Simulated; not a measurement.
# TiO2 (Rutile): O vacancy, part 2 of 2

What does an O vacancy cost in TiO2 (Rutile), and how do its neighbours move? It is set in a cell of 18 host atoms.

DFT PBE, scalar-relativistic, plane waves, PAW. Earlier steps stand in the parts before.

### Step 5. The output, continued: O vacancy (site f), charge +0, atoms relaxed at the host's cell

Output, continued:

```text
relax step  13: F+E_penalty+E_count = -21262.19836798 eV  Δ(F+E_penalty+E_count) = -1.963e-4 eV  max|allowed force component| = 3.345e-2 eV/Å  Δτ_max = 0.0047 Å  (9 SCF iters, accepted)
SCF iter   1: F=—  HF=-21262.198301 eV  |F-HF|=—  |Δ(HF+E_count)|=         —  Δρ=2.50e-4  dr2=7.69e-5  ethr=7.15e-7  ⟨swp⟩=2.0  Hψ=1420  notcnv=0  defer=96
preconditioner: auto → Resta (q_TF=auto, 2.583 Å⁻¹)  ε∞=7.9  [insulator: Δε(μ)=0.153 eV  Ē_g=9.686 eV  σ=0.010 eV  W_gap=1.00  n_scr=54 (ndim 8)  ℏωp=25.4 eV  f_vac=0.059  D(μ)=0.00/eV (n_scr^D=0)  ε∞_Penn≈7.9]
SCF iter   2: F=—  HF=-21262.198504 eV  |F-HF|=—  |Δ(HF+E_count)|=   2.03e-4  Δρ=1.36e-4  dr2=3.49e-5  ethr=5.57e-8  ⟨swp⟩=2.0  Hψ=1237  notcnv=0  defer=96
SCF iter   3: F=—  HF=-21262.198505 eV  |F-HF|=—  |Δ(HF+E_count)|=   7.78e-7  Δρ=1.36e-4  dr2=4.82e-5  ethr=2.53e-8  ⟨swp⟩=2.0  Hψ=983  notcnv=0  defer=96
SCF iter   4: F=—  HF=-21262.198502 eV  |F-HF|=—  |Δ(HF+E_count)|=   3.30e-6  Δρ=4.26e-5  dr2=3.87e-6  ethr=2.53e-8  ⟨swp⟩=2.2  Hψ=865  notcnv=0  defer=96
SCF iter   5: F=—  HF=-21262.198501 eV  |F-HF|=—  |Δ(HF+E_count)|=   1.12e-7  Δρ=1.58e-5  dr2=6.73e-7  ethr=2.81e-9  ⟨swp⟩=2.0  Hψ=955  notcnv=0  defer=96
SCF iter   6: F=—  HF=-21262.198501 eV  |F-HF|=—  |Δ(HF+E_count)|=   8.64e-9  Δρ=8.80e-6  dr2=1.53e-7  ethr=4.88e-10  ⟨swp⟩=2.0  Hψ=975  notcnv=0  defer=96
SCF iter   7: F=-21262.198501 eV  HF=-21262.198501 eV  |F-HF|=3.07e-8  |Δ(HF+E_count)|=   1.98e-8  Δρ=4.75e-6  dr2=5.83e-8  ethr=7.25e-11  ⟨swp⟩=12.0  Hψ=4884  notcnv=0
SCF 14 converged in 7 iterations: F = -21262.198501 eV  dr2 = 5.83e-8
relax step  14: F+E_penalty+E_count = -21262.19850144 eV  Δ(F+E_penalty+E_count) = -1.335e-4 eV  max|allowed force component| = 7.042e-3 eV/Å  Δτ_max = 0.0018 Å  (7 SCF iters, accepted)
SCF converged after 7 iterations
Free energy (F): -21262.198501 eV
Harris-Foulkes:  -21262.198501 eV  (|F-HF|=3.07e-8)
Internal energy: -21262.198501 eV  (E = F + TS)
E sigma→0 (E₀):  -21262.198501 eV
Fermi energy:    10.862186 eV
--- Per-component energies (eV) ---
  E_band       = -1238.959812
  E_kinetic    = 3570.100737
  E_local      = -9957.033667  (includes V_loc(G=0)·N_el)
  E_nonlocal   = 553.217818
  E_hartree    = 3886.017667
  E_xc         = -1403.112808
  E_vxc        = -1776.189642  (∫ρ·V_xc dr)
  E_paw        = -8014.279346  (= ΣΔE_a)
  E_vpaw       = -1401.119173  (= ΣTr[D̂ρ^β])
  E_aug_tail   = 0.028054  (compensation charges beyond the density's cutoff)
  E_ewald      = -9897.136957
  E_smearing   = -0.000000  (= −TS)
  E_closure    = 0.000000  (closes the sum)
  Σ components = -21262.198501   (vs F -21262.198501, Δ=0.00e0)
--- Forces (eV/Å), atoms counted from 1 ---
  atom   1  Ti    -0.00704407    -0.00496461     0.00454087
  atom   2  Ti    -0.00000969    -0.00101587     0.00459445
  atom   3  Ti     0.00052287    -0.00071915     0.00195742
  atom   4  Ti     0.00183428     0.00169846    -0.00475941
  atom   5  Ti     0.00165850     0.00012321     0.00084974
  atom   6  Ti    -0.00139485     0.00404288     0.00543610
  atom   7  O     -0.00135944    -0.00038438     0.00042363
  atom   8  O     -0.00130500    -0.00058956    -0.00242780
  atom   9  O     -0.00156018     0.00104602    -0.00032754
  atom  10  O      0.00162015    -0.00036815     0.00013200
  atom  11  O     -0.00231656     0.00093861    -0.00146543
  atom  12  O      0.00606365     0.00480360    -0.00121403
  atom  13  O      0.00086580     0.00128880     0.00176427
  atom  14  O      0.00203616    -0.00009309    -0.00281868
  atom  15  O      0.00088143    -0.00396126    -0.00130233
  atom  16  O     -0.00303847     0.00136489    -0.00316263
  atom  17  O      0.00251654    -0.00325604    -0.00221895
  max |Σ_I F_I| component: 4.56e-5 eV/Å
--- Band table (eV; the first three rows and the last of 9) ---
  k-point 0: bands = ["-47.9885", "-47.9330", "-47.9114", "-47.6439", "-47.6379", "-47.4093", "-24.4855", "-24.4179", "-24.3198", "-24.2921", "-24.2358", "-24.2293", "-24.1976", "-24.1718", "-24.1420", "-24.1201", "-24.0982", "-23.9510", "-23.9414", "-23.9130", "-23.8961", "-23.8613", "-23.5671", "-23.5472", "-9.5407", "-9.1119", "-8.6412", "-8.4451", "-8.3724", "-8.2198", "-8.1791", "-8.0750", "-8.0597", "-7.9043", "-7.7437", "3.0939", "3.5428", "3.6848", "3.7578", "3.9992", "4.1234", "4.1964", "4.2517", "4.3983", "4.6769", "4.7622", "4.8560", "4.8721", "5.0015", "5.0352", "5.0795", "5.5736", "5.6363", "5.7216", "5.8590", "5.9201", "5.9962", "6.2702", "6.7165", "6.7641", "6.8723", "6.9943", "7.0188", "7.1761", "7.2125", "7.3107", "7.7963", "8.1655", "10.7244", "10.9593", "11.1261", "11.2519", "11.3090", "11.3728", "11.4974", "11.5994", "11.6952", "11.7678", "11.9721", "12.0702", "12.1390", "12.1740", "12.4113", "12.5306", "12.9633", "13.0041"]
  k-point 1: bands = ["-47.9884", "-47.9328", "-47.9113", "-47.6440", "-47.6380", "-47.4093", "-24.4887", "-24.4213", "-24.3213", "-24.3092", "-24.2357", "-24.2231", "-24.1714", "-24.1632", "-24.1313", "-24.1196", "-24.0958", "-23.9638", "-23.9531", "-23.9178", "-23.9006", "-23.8647", "-23.5667", "-23.5500", "-9.2906", "-8.9552", "-8.7438", "-8.5093", "-8.3800", "-8.3134", "-8.2226", "-8.1375", "-8.0203", "-7.9144", "-7.8608", "3.4868", "3.5949", "3.7334", "3.9127", "3.9973", "4.1721", "4.2874", "4.3282", "4.4209", "4.5614", "4.7080", "4.7717", "4.8402", "5.0758", "5.2174", "5.3403", "5.4643", "5.5338", "5.6714", "5.7322", "5.8579", "6.0327", "6.2719", "6.4588", "6.5495", "6.7149", "6.8475", "6.9653", "7.1221", "7.3112", "7.4162", "7.5598", "7.8553", "10.7693", "10.9743", "11.1312", "11.2006", "11.3262", "11.3924", "11.5717", "11.6715", "11.8902", "11.9435", "11.9876", "12.2080", "12.3490", "12.4249", "12.5176", "12.6663", "12.7952", "12.9430"]
  k-point 2: bands = ["-47.9884", "-47.9328", "-47.9113", "-47.6440", "-47.6380", "-47.4093", "-24.4889", "-24.4213", "-24.3227", "-24.3082", "-24.2305", "-24.2248", "-24.1712", "-24.1661", "-24.1312", "-24.1219", "-24.0943", "-23.9636", "-23.9540", "-23.9176", "-23.8986", "-23.8658", "-23.5667", "-23.5500", "-9.2947", "-8.9405", "-8.7518", "-8.5245", "-8.3736", "-8.3058", "-8.2020", "-8.1535", "-8.0383", "-7.9045", "-7.8588", "3.4565", "3.5898", "3.7990", "3.9406", "3.9988", "4.1353", "4.2411", "4.3075", "4.4136", "4.6370", "4.6994", "4.8051", "4.8880", "5.0395", "5.1929", "5.3272", "5.3764", "5.5040", "5.6890", "5.7740", "5.8253", "6.0525", "6.2565", "6.4702", "6.5890", "6.7741", "6.8627", "6.9325", "7.1131", "7.3146", "7.3956", "7.5818", "7.8395", "10.7851", "10.9545", "11.0901", "11.1608", "11.3677", "11.4440", "11.5644", "11.6895", "11.8369", "11.9656", "12.0502", "12.1506", "12.2462", "12.4434", "12.5736", "12.6845", "12.7848", "12.9288"]
  k-point 8: bands = ["-47.9883", "-47.9328", "-47.9113", "-47.6440", "-47.6379", "-47.4092", "-24.4883", "-24.4238", "-24.3198", "-24.2948", "-24.2398", "-24.2256", "-24.2024", "-24.1690", "-24.1360", "-24.1255", "-24.0934", "-23.9495", "-23.9405", "-23.9164", "-23.8998", "-23.8654", "-23.5671", "-23.5477", "-9.2202", "-8.8996", "-8.6022", "-8.5090", "-8.4208", "-8.2943", "-8.2681", "-8.2425", "-8.0772", "-7.9459", "-7.8606", "3.2018", "3.5794", "3.6812", "3.8940", "3.9874", "4.0260", "4.2262", "4.2865", "4.4053", "4.5205", "4.5320", "4.7909", "5.0088", "5.1558", "5.2494", "5.3448", "5.6367", "5.7382", "5.8250", "5.9493", "6.0071", "6.0863", "6.3796", "6.5720", "6.6494", "6.8768", "6.9223", "7.0860", "7.1181", "7.1612", "7.2411", "7.4006", "7.5677", "10.6464", "10.9544", "11.1337", "11.1795", "11.3329", "11.4388", "11.6840", "11.7650", "11.8435", "11.8861", "12.0183", "12.0770", "12.1765", "12.2907", "12.4550", "12.6246", "12.7098", "12.8468"]
--- Relaxed structure (14 steps of the walk, 13 accepted, 0 SCFs on fresh bases) ---
  F+E_penalty+E_count = -21262.19850144 eV   max|allowed force component| = 7.042e-3 eV/Å
  atoms:
    - { symbol: Ti, position: [0.05904739892387747, 1.0555411682728273, 0.6669286302351135] }
    - { symbol: Ti, position: [-0.026868804190560366, 1.0009691435615886, 0.33201090722993104] }
    - { symbol: Ti, position: [0.004349189132837286, 0.969792659948645, 0.0019453349966102196] }
    - { symbol: Ti, position: [0.4672686766487078, 0.4837364222849649, 0.4739824275034044] }
    - { symbol: Ti, position: [0.5069557964649473, 0.5035831409806059, 0.1668048071575195] }
    - { symbol: Ti, position: [0.4872141309963565, 0.4637899723276336, 0.8596148007906567] }
    - { symbol: O, position: [0.7089041737151333, 0.6839602542328289, 0.3399393124477039] }
    - { symbol: O, position: [0.687570158466881, 0.7053143305157511, -0.006373626696695051] }
    - { symbol: O, position: [0.20266781264715453, 0.8044344864418269, 0.507440170084394] }
    - { symbol: O, position: [0.19154675034306212, 0.7969019357025241, 0.17159279243075234] }
    - { symbol: O, position: [0.20066553462850864, 0.8005367019056542, 0.823389635545145] }
    - { symbol: O, position: [0.3385487763984499, 0.3353697893765585, 0.6667993960085548] }
    - { symbol: O, position: [0.2978895434428896, 0.28304663990496515, 0.3256772981301986] }
    - { symbol: O, position: [0.2863144222132363, 0.29463218641991257, 0.007910616281394422] }
    - { symbol: O, position: [0.8037324193850781, 0.19710260575498012, 0.5102530251065192] }
    - { symbol: O, position: [0.8001878329695291, 0.18787986791672184, 0.16201240498777486] }
    - { symbol: O, position: [0.8076754304139117, 0.19924517225201147, 0.8261053249610234] }
```

It took 3.5 min on 2 threads of Arm Neoverse V1, shared host; peak memory 0.53 GiB.

The steps of the relaxation:

| step | energy from step 1 (eV/cell) | largest force component (eV/Å) |
| --- | --- | --- |
| 1 | 0.0000 | 2.3473 |
| 2 | -0.3502 | 0.9926 |
| 3 | -0.6780 | 1.4921 |
| 4 | -0.7463 | 2.4684 |
| 5 | -0.9376 | 0.5799 |
| 6x | -0.8777 | 0.8050 |
| 7 | -1.0288 | 0.2451 |
| 8 | -1.0616 | 0.2252 |
| 9 | -1.0640 | 0.4446 |
| 10 | -1.0821 | 0.1215 |
| 11 | -1.0848 | 0.0961 |
| 12 | -1.0892 | 0.0395 |
| 13 | -1.0893 | 0.0334 |
| 14 | -1.0895 | 0.0070 |

Step 1 is the start. 1 step was tried and not accepted (marked x).

The atom that moved most is Ti1, by 0.41 Å.

For the maps the cell is shifted so that the defect's site lies at its middle.

Density in a lattice plane of the grid's cell (edges 4.64 and 4.64 Å, at 0.511 of the third edge), which holds Ti and O.

Values in e/Å³, 12 rows by 12 columns:
```
1.40 0.46 0.34 0.17 0.06 0.05 0.08 0.14 0.46 3.94 8.32 6.32
1.99 0.21 0.09 0.05 0.03 0.03 0.06 0.12 0.66 5.90 9.97 8.59
0.79 0.13 0.05 0.03 0.02 0.02 0.03 0.06 0.31 2.79 6.17 4.37
0.22 0.10 0.05 0.02 0.01 0.01 0.02 0.03 0.08 0.32 0.73 0.52
0.13 0.09 0.05 0.03 0.01 0.01 0.01 0.01 0.03 0.06 0.12 0.15
0.08 0.07 0.05 0.03 0.02 0.01 0.01 0.01 0.02 0.03 0.06 0.08
0.07 0.08 0.08 0.06 0.04 0.02 0.01 0.01 0.01 0.02 0.03 0.05
0.15 0.31 0.34 0.21 0.09 0.04 0.02 0.01 0.01 0.01 0.03 0.06
0.60 1.79 1.96 0.77 0.21 0.06 0.03 0.03 0.02 0.02 0.05 0.15
1.66 6.12 6.34 2.06 0.36 0.09 0.05 0.05 0.05 0.05 0.09 0.31
1.76 5.83 6.36 1.96 0.33 0.09 0.07 0.09 0.10 0.12 0.19 0.44
1.00 1.83 1.82 0.66 0.17 0.07 0.08 0.13 0.21 0.67 1.77 1.33
```
Columns run along the first of these edges and rows up along the second, over one cell in 12 and 12 even steps from the bottom left corner. Atoms in the plane (fractional): Ti at (0.85, 0.85), O at (0.13, 0.13).

ELF in the same plane.

Ten even steps from ' ' (0.01) to '@' (0.83):
```
::--**%%@@%%##==..                --**####****==
==..::==**++==::                ::++##++::::++**
**::  ..::::..                  --####--    ==##
**::                            --##%%++::::++%%
--                              ::**%%%%##**##**
..                                --**##****==::
                                    ..::::::..  
                                                
                                                
                                                
                                                
    ..............                              
..--==++++++==--::..                            
**##%%%%%%%%##**==::                        ::==
@@@@@@@@@@@@@@%%**--..                    ::++##
@@@@%%##%%@@@@@@##--..                  ..--**%%
@@@@**--++%%@@@@##--                      --**@@
@@@@**==++%%@@@@**::                      ..==%%
%%@@%%%%%%@@@@%%++..                  ......::==
==%%@@@@@@@@@@##--                  --++**++--::
```
Columns run along the first of these edges and rows up along the second, over one cell in 24 and 20 even steps from the bottom left corner. Atoms in the plane (fractional): Ti at (0.85, 0.85), O at (0.13, 0.13).

Both are smooth fields of the valence electrons: close to the nuclei they are not physical.

Outside the cores ELF peaks at 0.84 beside O, off the lines to its neighbours, 0.6 Å from O; 0.84 in the shell around O, 0.6 Å from O; 0.83 on the O–Ti line, 0.6 Å from O.

### Step 6. Putting the energies together

| charge | E(defect cell) - E(host) (eV) | formation energy (eV) | moment over the host's (μB) | largest move (Å) | neighbours |
| --- | --- | --- | --- | --- | --- |
| 0 | 569.713 | 4.74 | 0.00 | 0.40 | 2 Ti at 2.24 Å, 1 O at 2.35 Å, 1 Ti at 2.38 Å, 1 O at 2.73 Å, 2 O at 2.74 Å, 1 O at 2.75 Å, 2 O at 2.91 Å |

Atoms are taken from and returned to the elements' standard states: O -564.968 eV an atom at this level.

### Step 7. What came out

The summary covers parts 1 to 2.

| quantity | value |
| --- | --- |
| formation energy, neutral | 4.74 eV |
| nearest atoms after relaxation, one image of each, neutral | 2 Ti at 2.24 Å, 1 O at 2.35 Å, 1 Ti at 2.38 Å, 1 O at 2.73 Å, 2 O at 2.74 Å, 1 O at 2.75 Å, 2 O at 2.91 Å |

In words: Forming the neutral defect takes 4.74 eV with the elements as reservoirs. With elemental O as the reservoir this is the highest cost; O-poor conditions lower it. Spin polarisation was off in the neutral run, so a moment could not show there. A cell of 18 sites leaves finite-size errors of tenths of an eV, or more where the defect fills or empties host bands. Other minima may exist.
